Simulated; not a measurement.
## TiSi: the effect of functional

The system is TiSi.

```
CELL_PARAMETERS angstrom
3.84894 0.00000 0.00000
0.00000 1.83047 2.16764
0.00000 -1.83047 2.16764
ATOMIC_POSITIONS crystal
Ti 0.00000 0.04484 0.04484
Si 0.50000 0.55666 0.55666
```

The cell comes from a database or a generator and needn't be the stable form of this composition.

The cell isn't the ideal one: volume scaled by 1.04.

Alike in all runs:

```yaml
Program: an electronic-structure code
Task: single point
Potentials_or_basis: all-electron LAPW, scalar-relativistic
Cutoff: 231 eV (chosen from the basis error)
Basis_error_allowed: 0.001 eV/atom
k_mesh: 7 × 10 × 10
Occupations: fermi-dirac, width 0.05 eV
Spin: no spin polarisation
```

Question: One run gave: pressure -12.4 GPa; largest force 0.02 eV/Å. Which functional did it use?
A. PBEsol
B. r2SCAN
C. LDA

Answer: C.

```csv
functional,pressure (GPa),largest force (eV/Å)
LDA,-12.4,0.02
PBEsol,-9.1,0.03
r2SCAN,-6.9,0.03
```

Wall-clock times with 2 atoms in the input: PBEsol single point, 78 s; LDA single point, 1.7 min; r2SCAN single point, 2.5 min. They ran on one thread of Intel Xeon at 2.5 GHz (Skylake/Cascade Lake). This isn't a like-for-like benchmark. The hosts were shared, so the times are rough. The program was a development build.
